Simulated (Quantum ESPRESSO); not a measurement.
Input of a Quantum ESPRESSO 7.5 run:

Contents of pw.in:

```
&CONTROL
  calculation = 'scf'
  prefix = 'pwscf'
  outdir = './tmp'
  pseudo_dir = './pseudo'
  tprnfor = .true.
  tstress = .true.
  disk_io = 'low'
/
&SYSTEM
  ibrav = 0
  nat = 3
  ntyp = 2
  ecutwfc = 84
  nbnd = 31
  occupations = 'smearing'
  smearing = 'fd'
  degauss = 0.00367493
/
&ELECTRONS
  conv_thr = 6d-10
  electron_maxstep = 120
  mixing_beta = 0.5
/
ATOMIC_SPECIES
Pt   195.0840 Pt.upf
In   114.8180 In.upf
CELL_PARAMETERS angstrom
   0.0000000000    3.1820000000    3.1820000000
   3.1820000000    0.0000000000    3.1820000000
   3.1820000000    3.1820000000    0.0000000000
ATOMIC_POSITIONS angstrom
Pt     0.0000000000    0.0000000000    0.0000000000
In     4.7730000000    4.7730000000    4.7730000000
In     1.5910000000    1.5910000000    1.5910000000
K_POINTS automatic
7 7 7 0 0 0
```

Contents of bands.in:

```
&CONTROL
  calculation = 'bands'
  prefix = 'pwscf'
  outdir = './tmp'
  pseudo_dir = './pseudo'
  disk_io = 'low'
  verbosity = 'high'
/
&SYSTEM
  ibrav = 0
  nat = 3
  ntyp = 2
  ecutwfc = 84
  nbnd = 31
  occupations = 'smearing'
  smearing = 'fd'
  degauss = 0.00367493
/
&ELECTRONS
  conv_thr = 1d-08
  electron_maxstep = 120
  mixing_beta = 0.5
  diago_full_acc = .true.
  startingwfc = 'random'
/
ATOMIC_SPECIES
Pt   195.0840 Pt.upf
In   114.8180 In.upf
CELL_PARAMETERS angstrom
   0.0000000000    3.1820000000    3.1820000000
   3.1820000000    0.0000000000    3.1820000000
   3.1820000000    3.1820000000    0.0000000000
ATOMIC_POSITIONS angstrom
Pt     0.0000000000    0.0000000000    0.0000000000
In     4.7730000000    4.7730000000    4.7730000000
In     1.5910000000    1.5910000000    1.5910000000
K_POINTS crystal
60
 0.0000000000  0.0000000000  0.0000000000 1
 0.0625000000  0.0000000000  0.0625000000 1
 0.1250000000  0.0000000000  0.1250000000 1
 0.1875000000  0.0000000000  0.1875000000 1
 0.2500000000  0.0000000000  0.2500000000 1
 0.3125000000  0.0000000000  0.3125000000 1
 0.3750000000  0.0000000000  0.3750000000 1
 0.4375000000  0.0000000000  0.4375000000 1
 0.5000000000  0.0000000000  0.5000000000 1
 0.5000000000  0.0625000000  0.5625000000 1
 0.5000000000  0.1250000000  0.6250000000 1
 0.5000000000  0.1875000000  0.6875000000 1
 0.5000000000  0.2500000000  0.7500000000 1
 0.4375000000  0.3125000000  0.7500000000 1
 0.3750000000  0.3750000000  0.7500000000 1
 0.3375000000  0.3375000000  0.6750000000 1
 0.3000000000  0.3000000000  0.6000000000 1
 0.2625000000  0.2625000000  0.5250000000 1
 0.2250000000  0.2250000000  0.4500000000 1
 0.1875000000  0.1875000000  0.3750000000 1
 0.1500000000  0.1500000000  0.3000000000 1
 0.1125000000  0.1125000000  0.2250000000 1
 0.0750000000  0.0750000000  0.1500000000 1
 0.0375000000  0.0375000000  0.0750000000 1
 0.0000000000  0.0000000000  0.0000000000 1
 0.0625000000  0.0625000000  0.0625000000 1
 0.1250000000  0.1250000000  0.1250000000 1
 0.1875000000  0.1875000000  0.1875000000 1
 0.2500000000  0.2500000000  0.2500000000 1
 0.3125000000  0.3125000000  0.3125000000 1
 0.3750000000  0.3750000000  0.3750000000 1
 0.4375000000  0.4375000000  0.4375000000 1
 0.5000000000  0.5000000000  0.5000000000 1
 0.5250000000  0.4500000000  0.5250000000 1
 0.5500000000  0.4000000000  0.5500000000 1
 0.5750000000  0.3500000000  0.5750000000 1
 0.6000000000  0.3000000000  0.6000000000 1
 0.6250000000  0.2500000000  0.6250000000 1
 0.5833333333  0.2500000000  0.6666666667 1
 0.5416666667  0.2500000000  0.7083333333 1
 0.5000000000  0.2500000000  0.7500000000 1
 0.5000000000  0.2857142857  0.7142857143 1
 0.5000000000  0.3214285714  0.6785714286 1
 0.5000000000  0.3571428571  0.6428571429 1
 0.5000000000  0.3928571429  0.6071428571 1
 0.5000000000  0.4285714286  0.5714285714 1
 0.5000000000  0.4642857143  0.5357142857 1
 0.5000000000  0.5000000000  0.5000000000 1
 0.4821428571  0.4821428571  0.5357142857 1
 0.4642857143  0.4642857143  0.5714285714 1
 0.4464285714  0.4464285714  0.6071428571 1
 0.4285714286  0.4285714286  0.6428571429 1
 0.4107142857  0.4107142857  0.6785714286 1
 0.3928571429  0.3928571429  0.7142857143 1
 0.3750000000  0.3750000000  0.7500000000 1
 0.6250000000  0.2500000000  0.6250000000 1
 0.5937500000  0.1875000000  0.5937500000 1
 0.5625000000  0.1250000000  0.5625000000 1
 0.5312500000  0.0625000000  0.5312500000 1
 0.5000000000  0.0000000000  0.5000000000 1
```

Potentials or basis: PseudoDojo 0.4.1 SR PBEsol standard.

Command:

```bash
$ OMP_NUM_THREADS=1 pw.x -in pw.in > pw.out
$ OMP_NUM_THREADS=1 pw.x -in bands.in > bands.out
```

(1) Estimate the pressure.

(2) What does it give for the band gap on the k mesh?

Answers

(1) 0.7 GPa.

(2) none (metal or under the smearing width).

Caveat: spin-orbit coupling is left out, which moves the levels of the heavy elements.

Time and hardware: the PBEsol band structure behind this (3 atoms in its input) took 5.2 min of wall time on one thread of Arm Neoverse V1. The host was shared, so the time is rough.
